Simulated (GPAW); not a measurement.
KF (Carobbiite) in GPAW: the effect of target pressure

KF (Carobbiite):

```xyz
2
Lattice="0.0000 2.6719 2.6719 2.6719 0.0000 2.6719 2.6719 2.6719 0.0000" Properties=species:S:1:pos:R:3 pbc="T T T"
K     0.0000    0.0000    0.0000
F     2.6719    2.6719    2.6719
```

Alike in all runs:

- Program: GPAW 26.7.0
- Task: relaxation of cell and atoms
- Functional: PBEsol
- Potentials or basis: PAW data sets generated in the run's folder for this functional
- Cutoff: 800 eV
- Basis: pw
- k mesh: 9 × 9 × 9
- Occupations: fermi-dirac, width 0.05 eV
- Spin: no spin polarisation

Each run relaxes the cell or the atoms first.

```csv
target pressure,target pressure,relaxed volume (Å³/atom),gap on the mesh (eV)
0 GPa,-,18.18,6.29
2 GPa,2 GPa,17.39,6.53
5 GPa,5 GPa,16.41,6.86
10 GPa,10 GPa,15.29,7.28
20 GPa,20 GPa,?,?
30 GPa,30 GPa,12.88,7.76
```

Problem. What does the run with target pressure 20 GPa give?

Solution. Relaxed volume 13.83 Å³/atom; gap on the mesh 7.85 eV.

Worked out: In Murnaghan's law V^(-B') rises as a straight line in P. The other rows fit best with B' = 4.1, V0 = 18.19 Å³/atom and B0 = 39 GPa, which gives 13.83 Å³/atom at 20 GPa, against the run's 13.83. A parabola through the other rows of the gap on the mesh, of slope 0.0237 eV per GPa there, gives 7.77 eV, against the run's 7.85.

Caveats: the real-space grid changes only in steps as the cell moves; an odd mesh through Γ misses points on the zone boundary, where band edges often lie; the volume moved by over 15 % at a fixed basis, so the end points are rough (some runs).

Time and hardware: 6 timed runs behind this (PBEsol cell relaxation; inputs of 2 atoms) took 26 to 42 s of wall time each (median 42 s), on one thread of Intel Xeon 6975P-C (Granite Rapids). The hosts were shared with other jobs, which can slow a run.
